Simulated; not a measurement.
Before relaxation, (001) slab as cut from the bulk (TaSe2, P6_3/mmc (No. 194), (0 0 1) face):

```
CELL_PARAMETERS angstrom
3.41711 0.00000 0.00000
-1.70855 2.95930 0.00000
0.00000 0.00000 37.33075
ATOMIC_POSITIONS crystal
Se 0.66667 0.33333 0.20091
Ta 0.00000 0.00000 0.24564
Se 0.66667 0.33333 0.29037
Se 0.33333 0.66667 0.37048
Ta 0.00000 0.00000 0.41521
Se 0.33333 0.66667 0.45994
Se 0.66667 0.33333 0.54006
Ta 0.00000 0.00000 0.58479
Se 0.66667 0.33333 0.62952
Se 0.33333 0.66667 0.70963
Ta 0.00000 0.00000 0.75436
Se 0.33333 0.66667 0.79909
```

Theory: DFT PBEsol, scalar-relativistic, plane waves, PAW. Cutoff 420 eV; k points 12×12×1 on the computed 12-atom cell (Γ-centred); Gaussian smearing, width 0.10 eV; no spin polarisation. A dipole correction removes the field between periodic images along c.

All atoms are free. The cell is fixed. Force threshold 0.02 eV/Å.

| step | E − E_final (eV) | largest force (eV/Å) |
| --- | --- | --- |
| 1 | 0.001 | 0.153 |
| 2 | 0.001 | 0.129 |
| 3 | 0.000 | 0.003 |
| 4 | 0.000 | 0.003 |

(1) What is the final structure?

Spin–orbit coupling is left out, which can shift energies with elements as heavy as these.

Answers

(1)
```yaml
crystal:
  lattice:
    - [3.41711, 0.00000, 0.00000]
    - [-1.70855, 2.95930, 0.00000]
    - [0.00000, 0.00000, 37.33075]
  atoms:
    - { symbol: Se, position: [0.66667, 0.33333, 0.20097] }
    - { symbol: Ta, position: [0.00000, 0.00000, 0.24590] }
    - { symbol: Se, position: [0.66667, 0.33333, 0.29044] }
    - { symbol: Se, position: [0.33333, 0.66667, 0.37042] }
    - { symbol: Ta, position: [0.00000, 0.00000, 0.41518] }
    - { symbol: Se, position: [0.33333, 0.66667, 0.45988] }
    - { symbol: Se, position: [0.66667, 0.33333, 0.54012] }
    - { symbol: Ta, position: [0.00000, 0.00000, 0.58482] }
    - { symbol: Se, position: [0.66667, 0.33333, 0.62958] }
    - { symbol: Se, position: [0.33333, 0.66667, 0.70956] }
    - { symbol: Ta, position: [0.00000, 0.00000, 0.75410] }
    - { symbol: Se, position: [0.33333, 0.66667, 0.79903] }
```

Wall time of the runs: PBEsol cell relaxation (6 atoms), 2.6 min; PBEsol relaxation (12 atoms), 6.8 min. They ran on one thread (processor not recorded). This isn't a like-for-like benchmark. The program was a development build.
